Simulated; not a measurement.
**Deforming AgI**

```
CELL_PARAMETERS angstrom
4.58000 0.00000 0.00000
-2.29000 3.96640 0.00000
0.00000 0.00000 7.51000
ATOMIC_POSITIONS crystal
Ag 0.33333 0.66667 0.00000
Ag 0.66667 0.33333 0.50000
I 0.33333 0.66667 0.37500
I 0.66667 0.33333 0.87500
```

Atom numbers follow the list: Ag1, Ag2, I3, I4.

The cell is COD entry 1011050, as deposited and not checked against the literature; nothing was relaxed. It is an old determination, and later ones may differ.

Spin–orbit coupling is left out, though it moves levels of the heavy atoms by tenths of an eV or more.

Method: DFT, LDA, all-electron PAW with datasets made for the crystal, scalar-relativistic.

Settings: a Γ-centred 8×8×4 k mesh, Fermi–Dirac smearing of 0.01 eV, cutoff 240 eV (chosen by the program for this cell), no spin polarisation.

The unchanged cell is at -2.24 GPa.

x, y and z are the Cartesian axes of the cell as listed; fractional coordinates follow a strain, and an engineering shear is twice the off-diagonal strain component.

Vzz stands for the principal value of largest size of the field-gradient tensor, whatever its axis.

Spin–orbit coupling is left out, which moves gradients at and beside heavy atoms by some per cent and at worst by a factor of two.

With equal xy, yz and zx engineering shear strains of -3 %: energy change +4 meV/atom; stress change (xx, yy, zz, yz, xz, xy) 0.09, 0.06, 0.04, 0.36, 0.36, 0.58 GPa, compression positive; change of the force on I4 (-0.188, -0.072, -0.017) eV/Å; Vzz in 10²¹ V/m²: Ag1 0.15 → -1.41 (η = 0.62), Ag2 0.15 → 0.92 (η = 0.52), I3 0.39 → -3.40 (η = 0.20), I4 0.39 → -1.63 (η = 0.33); gap on the k mesh 1.08 → 1.03 eV.

With equal xy, yz and zx engineering shear strains of -1 %: energy change under 1 meV/atom; stress change (xx, yy, zz, yz, xz, xy) 0.01, 0.01, 0.00, 0.12, 0.12, 0.19 GPa, compression positive; change of the force on I4 (-0.057, -0.021, -0.002) eV/Å; Vzz in 10²¹ V/m²: Ag1 0.15 → -0.51 (η = 0.41), Ag2 0.15 → 0.32 (η = 0.76), I3 0.39 → -1.17 (η = 0.43), I4 0.39 → -0.58 (η = 0.88); gap on the k mesh 1.08 → 1.06 eV.

With equal xy, yz and zx engineering shear strains of +2 %: energy change +2 meV/atom; stress change (xx, yy, zz, yz, xz, xy) 0.04, 0.03, 0.02, -0.22, -0.23, -0.37 GPa, compression positive; change of the force on I4 (0.103, 0.033, -0.007) eV/Å; Vzz in 10²¹ V/m²: Ag1 0.15 → -0.89 (η = 0.95), Ag2 0.15 → -0.64 (η = 0.19), I3 0.39 → 2.32 (η = 0.14), I4 0.39 → 1.08 (η = 0.17); gap on the k mesh 1.08 → 1.05 eV.

Question: With this change (equal xy, yz and zx engineering shear strains of -2 %), what becomes of the energy and stress and forces and field gradients and gap?

Answer: Energy change +2 meV/atom; stress change (xx, yy, zz, yz, xz, xy) 0.04, 0.03, 0.02, 0.24, 0.24, 0.38 GPa, compression positive; change of the force on I4 (-0.120, -0.045, -0.007) eV/Å; Vzz in 10²¹ V/m²: Ag1 0.15 → -0.96 (η = 0.57), Ag2 0.15 → 0.61 (η = 0.60), I3 0.39 → -2.28 (η = 0.25), I4 0.39 → -1.09 (η = 0.48); gap on the k mesh 1.08 → 1.05 eV.

With equal xy, yz and zx engineering shear strains of +1 %: energy change under 1 meV/atom; stress change (xx, yy, zz, yz, xz, xy) 0.01, 0.01, 0.00, -0.11, -0.11, -0.19 GPa, compression positive; change of the force on I4 (0.053, 0.018, -0.002) eV/Å; Vzz in 10²¹ V/m²: Ag1 0.15 → -0.48 (η = 0.77), Ag2 0.15 → -0.34 (η = 0.31), I3 0.39 → 1.20 (η = 0.24), I4 0.39 → 0.64 (η = 0.30); gap on the k mesh 1.08 → 1.07 eV.

Question: With this change (equal xy, yz and zx engineering shear strains of +3 %), what becomes of the energy and stress and forces and field gradients and gap?

Answer: Energy change +4 meV/atom; stress change (xx, yy, zz, yz, xz, xy) 0.08, 0.07, 0.03, -0.33, -0.33, -0.55 GPa, compression positive; change of the force on I4 (0.150, 0.045, -0.016) eV/Å; Vzz in 10²¹ V/m²: Ag1 0.15 → 1.31 (η = 0.99), Ag2 0.15 → -0.94 (η = 0.23), I3 0.39 → 3.47 (η = 0.11), I4 0.39 → 1.55 (η = 0.16); gap on the k mesh 1.08 → 1.04 eV.

Timing: 7 timed runs behind this (inputs of 4 atoms) took 39 to 91 s of wall time each (median 74 s), on one thread of Arm Neoverse V1 or Intel Xeon 6975P-C (Granite Rapids). Launch command: `dft run input.yaml --threads 1 --pin off --max-ram 6144MiB --backend cpu --events-out ev --progress --plain --runs-dir out`. The hosts were shared, so the times are rough. The program was a development build.
